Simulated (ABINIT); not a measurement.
CaClF (Rorisite):

```
Ca Cl F
1.0
     3.89400    0.00000    0.00000
     0.00000    3.89400    0.00000
     0.00000    0.00000    6.81800
Ca Cl F
2 2 2
Cartesian
  0.0000 1.9470 5.4803
  1.9470 0.0000 1.3377
  0.0000 1.9470 2.4327
  1.9470 0.0000 4.3853
  1.9470 1.9470 0.0000
  0.0000 0.0000 0.0000
```

Base run:

```yaml
Program: ABINIT 10.8.3 (patched build)
Functional: LDA
Potentials_or_basis: JTH PAW PBE v2.0
Cutoff: 816 eV
k_mesh: 7 × 7 × 4
Occupations: fermi-dirac, width 0.05 eV
Spin: no spin polarisation
```

Its results: band gap on the k mesh 5.39 eV, direct; pressure -5.9 GPa; largest force 0.321 eV/Å.

Question: The run is repeated on the same cell with these changes: functional from LDA to BLYP. What comes out?

Answer: Band gap on the k mesh 5.68 eV, direct; pressure 3.2 GPa; largest force 0.024 eV/Å.

BLYP binds less tightly than LDA, so the same cell stands under more pressure.

Caveats: the PAW data sets were made with another functional, which shifts forces and pressure a little.

Wall-clock times with 6 atoms in the input: LDA band structure, 3.6 min; BLYP band structure, 3.6 min. They ran on 4 MPI ranks of Arm Neoverse V1. Launch command: `mpirun --bind-to none -np 4 abinit run.abi > log 2>&1`. Each time covers all that its run computed. The hosts were shared with other jobs.
